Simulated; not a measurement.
**TaRu: equation of state with PBE**

TaRu:

```
Ta Ru
1.0
     3.18700    0.00000    0.00000
     0.00000    3.18700    0.00000
     0.00000    0.00000    3.18700
Ta Ru
1 1
Direct
  0.50000 0.50000 0.50000
  0.00000 0.00000 0.00000
```

```yaml
Program: an electronic-structure code
Task: equation of state
Functional: PBE
Potentials_or_basis: all-electron LAPW, scalar-relativistic
Basis_error_allowed: 0.0005 eV/atom
k_mesh: 8 × 8 × 8
Occupations: fermi-dirac, width 0.05 eV
Spin: no spin polarisation
```

- Equilibrium volume: 16.01 Å³/atom
- Bulk modulus: 250 GPa
- Pressure derivative of the bulk modulus: 4.3

Energy against volume, from the lowest point:
| volume (Å³/atom) | energy (meV/atom) |
| --- | --- |
| 15.214 | 32.79 |
| 15.538 | 10.41 |
| 15.861 | 0.00 |
| 16.185 | 0.33 |
| 16.509 | 10.29 |
| 16.833 | 28.91 |
| 17.156 | 55.30 |

All runs of the series together: 2.8 min on 1 thread of Arm Neoverse V1, with other jobs on the host.

The run has no spin-orbit coupling, so splittings on Ta are missing.
